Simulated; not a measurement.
## O interstitial in GeSe2

All numbers below come from DFT PBE, scalar-relativistic, plane waves, PAW. (420 eV cutoff, 2×2×2 k-mesh, Gaussian smearing of 0.01 eV, no spin polarisation)

Host crystal, relaxed:

```xyz
6
Lattice="-3.0212 3.0212 4.8514 3.0212 -3.0212 4.8514 3.0212 3.0212 -4.8514" Properties=species:S:1:pos:R:3 pbc="T T T"
Ge    0.0000    3.0212    2.4257
Ge    0.0000    0.0000    0.0000
Se    1.5106    1.6014    3.6386
Se    1.6014   -1.5106    6.0643
Se    1.4198    4.5318    1.2129
Se    1.5106    1.4198   -1.2129
```

Supercell of 30 atoms, rows in host cell vectors: 1 1 0; 0 2 1; 2 1 2. Atoms relax at the host's cell from a start displaced at random by 0.06 Å near the defect, so other minima may exist. The cell is small, so energies carry finite-size errors of tenths of an eV. The host's Kohn–Sham gap is 1.61 eV. Atoms are taken from and returned to the elements' standard states.

Defect: O interstitial set at (0.250, 0.750, 0.500) of the host cell. In charge 0 some atom moved by up to 1.3 Å, so the relaxed defect can differ in kind from the start. Before relaxation its nearest neighbours are 4 Se at 2.51 Å.

| charge | E_f at the valence band top (eV) | moment (μB) | largest move (Å) | atoms near the site |
| --- | --- | --- | --- | --- |
| 0 | 0.18 | 0.00 | 1.26 | 1 Se at 1.68 Å, 1 Se at 3.00 Å |

Run times: 5 of the runs behind this (inputs of 2 to 31 atoms) took 1.4 s to 27 min of wall time each (median 19 s), on 1 to 4 threads of Arm Neoverse V1 or Intel Xeon at 2.5 GHz (Skylake/Cascade Lake), where recorded. Some machines were shared with other jobs. The program was a development build.
